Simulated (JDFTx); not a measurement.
TiBr2:

```
Br Ti
1.0
     3.62900    0.00000    0.00000
    -1.81450    3.14281    0.00000
     0.00000    0.00000    6.49200
Br Ti
2 1
Direct
  0.66667 0.33333 0.75000
  0.33333 0.66667 0.25000
  0.00000 0.00000 0.00000
```

* Program: JDFTx 1.7.0 (patched build)
* Task: single point
* Functional: PBE
* Potentials or basis: PseudoDojo-SR-PBE-0.5-standard
* Cutoff: 1143 eV
* Density cutoff: 9143 eV
* k mesh: 8 × 8 × 4
* Occupations: fermi-dirac, width 0.05 eV
* Spin: no spin polarisation

On this cell: pressure -1.0 GPa; largest force 0.114 eV/Å; band gap on the k mesh none (metal or under the smearing width).

The same run follows on a disturbed copy (atoms moved at random, drawn with an rms of 0.05 Å):

```
CELL_PARAMETERS angstrom
3.62900 0.00000 0.00000
-1.81450 3.14281 0.00000
0.00000 0.00000 6.49200
ATOMIC_POSITIONS crystal
Br 0.68035 0.33702 0.74900
Br 0.32742 0.64775 0.25329
Ti 0.00309 0.99564 0.99782
```

Task: What does the disturbed cell give?

Result: The energy (extrapolated to zero smearing) moves by +4.3 meV/atom; pressure -1.3 GPa; largest force 0.346 eV/Å; band gap on the k mesh none (metal or under the smearing width).

Forces on the atoms (eV/Å):
```
Br  -0.085 -0.101  0.098
Br   0.024  0.161 -0.306
Ti   0.062 -0.059  0.209
```

Stress tensor (GPa, compression positive):
```
-2.59 -0.17  0.36
-0.17 -1.80  0.87
 0.36  0.87  0.36
```

Caveats: the cell's inner coordinates are idealised or old, which leaves forces on the atoms; semilocal functionals often make such compounds metallic where correlation or magnetic order opens a gap, which also shifts bond lengths; this functional lacks dispersion, which binds the layers, so the pressure and a relaxed spacing across them are unreliable (some runs).

Time and hardware: of two timed runs behind this (PBE single point; inputs of 3 atoms), the shorter needed 5.4 min of wall time and the longer 20 min, on one thread of Arm Neoverse V1. Launch command: `jdftx -c 1 -i TiBr2.in -o TiBr2.out`. The hosts were shared, so the times are rough.
